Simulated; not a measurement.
## What DFT gives for LaMgGa

```xyz
9
Lattice="7.5901 0.0000 0.0000 -3.7951 6.5732 0.0000 0.0000 0.0000 4.5888" Properties=species:S:1:pos:R:3 pbc="T T T"
Ga   -0.0004    4.3824    2.2944
Ga    3.7954    2.1909    2.2944
Ga    0.0000    0.0000    0.0000
Mg    1.8330    0.0000    2.2944
Mg    2.8786    4.9858    2.2944
Mg   -0.9165    1.5874    2.2944
La    4.3893    0.0000    0.0000
La    1.6004    2.7720    0.0000
La   -2.1946    3.8012    0.0000
```

The numbers come from plane-wave PAW DFT: PBE, no spin polarisation, 420 eV, 5×5×7 Γ-centred k points, fermi-dirac occupations (width 0.1 eV). Nothing was relaxed.

Task: Is it stable against the elements?

Result: -0.48 eV an atom against the elements' usual phases (free molecules for gases, crystals otherwise, with no correction for O₂ or N₂), so it is bound against them; other compounds may still compete. Relaxing would lower it.

Task: What happens at the Fermi level?

Result: It is a metal, with about 3.3 states/eV a cell as the mean within 0.25 eV of the Fermi level, mostly La d (50 %) and Ga p (32 %).

Task: What does the stress say?

Result: The pressure is 0.6 GPa (compression positive), so with the atoms held at these fractions the cell would first expand.

Task: Describe some of the short contacts.

Result: Ga–Mg at 2.94 Å: least valence density 0.13 e/Å³ and ELF 0.17 there. Mg–Mg at 3.17 Å: least valence density 0.09 e/Å³ and ELF 0.40 there. Ga–La at 3.20 Å: least valence density 0.15 e/Å³ and ELF 0.22 there. Both are smooth PAW fields, read partly inside the augmentation spheres.

Task: Are the atoms at rest?

Result: Nearly at rest: the largest force is 0.004 eV/Å.

Origin: a database entry at a rescaled volume. Caveats: f levels without a U or exact exchange are poorly placed.

The run behind this (9 atoms in its input) needed 2.5 min (wall time) on one thread (processor not recorded). The program was a development build.
